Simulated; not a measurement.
# Two states of GdSn3

```
Sn Gd
1.0
     4.62834    0.00000    0.00000
     0.00000    9.25668    0.00000
     0.00000    0.00000    4.62834
Sn Gd
6 2
Direct
  0.00000 0.25000 0.50000
  0.00000 0.75000 0.50000
  0.50000 0.00000 0.50000
  0.50000 0.50000 0.50000
  0.50000 0.25000 0.00000
  0.50000 0.75000 0.00000
  0.00000 0.00000 0.00000
  0.00000 0.50000 0.00000
```

Single point with PBE. Cutoff 420 eV, PAW datasets, 5×3×5 Γ-centred k mesh, fermi-dirac filling (width 0.1 eV).

State A: Gd7 down, Gd8 up (collinear spin). State B: Gd7 up, Gd8 up (collinear spin).

Task: Which state is lower, and how do they differ?

Result: State A is lower by 4.0 meV an atom at zero smearing; in free energy at this smearing B lies +3.4 meV an atom from A. So small a gap isn't resolved on this mesh where a state is a metal.

```tsv
state	free energy (meV/atom)	largest moment in a small sphere (μB)	net moment (μB/cell)	gap on mesh (eV)	pressure (GPa)	largest force (eV/Å)
A	0.0	6.92	0.00	metal	4.5	0.00
B	3.4	6.87	13.65	metal	4.6	0.00
```

Origin: a database entry at a rescaled volume. Caveats: f shells without a U or exact exchange are poorly placed.

Of two timed runs behind this (inputs of 8 atoms), the shorter took 1.9 min of wall time and the longer 5.8 min, on one thread (processor not recorded). Launch command: `dft run input.yaml --threads 1 --pin off --max-ram 2560MiB --backend cpu --events-out ev --progress --plain --runs-dir out`. The program was a development build.
